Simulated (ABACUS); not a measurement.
**Ti2Sn: equation of state with PBEsol**

Crystal: Ti2Sn.

```
Sn Ti
1.0
     4.65300    0.00000    0.00000
    -2.32650    4.02962    0.00000
     0.00000    0.00000    5.70000
Sn Ti
2 4
Direct
  0.66667 0.33333 0.75000
  0.33333 0.66667 0.25000
  0.00000 0.00000 0.50000
  0.00000 0.00000 0.00000
  0.66667 0.33333 0.25000
  0.33333 0.66667 0.75000
```

| Property | Result |
| --- | --- |
| Program | ABACUS 3.10.1 |
| Task | equation of state |
| Functional | PBEsol |
| Potentials or basis | PseudoDojo NC SR 0.5 PBE stringent |
| Cutoff | 1401 eV |
| Density cutoff | 5606 eV |
| Basis | plane waves |
| k mesh | 6 × 6 × 4 |
| Occupations | fermi-dirac, width 0.05 eV |
| Spin | no spin polarisation |
| Radial cutoff of the potentials (pseudo_rcut) | 7 bohr |
| SCF threshold on the density | 1e-08 |
| Max SCF steps | 100 |
| Eigensolver | dav |
| Mixing | broyden |
| Mixing share | 0.7 |
| Symmetry key | 1 |

* Equilibrium volume: 17.77 Å³/atom
* Bulk modulus at fixed shape and positions: 125 GPa
* Pressure derivative of the bulk modulus: 4.3 (rough: it moves with the points fitted)

Energy against volume, from the lowest point:
```tsv
volume (Å³/atom)	energy (meV/atom)
16.744	23.44
17.456	0.00
18.169	1.13
18.881	22.15
```

All runs of the series together: 8.7 min on 4 threads of Intel(R) Xeon(R) Platinum 8488C (Sapphire Rapids) (shared host).

Caveat: the cell was scaled at fixed shape and fractional positions, which overstates the stiffness of a crystal with free parameters, most of all of layers and chains; the potentials were made for another functional, which shifts forces and pressure.
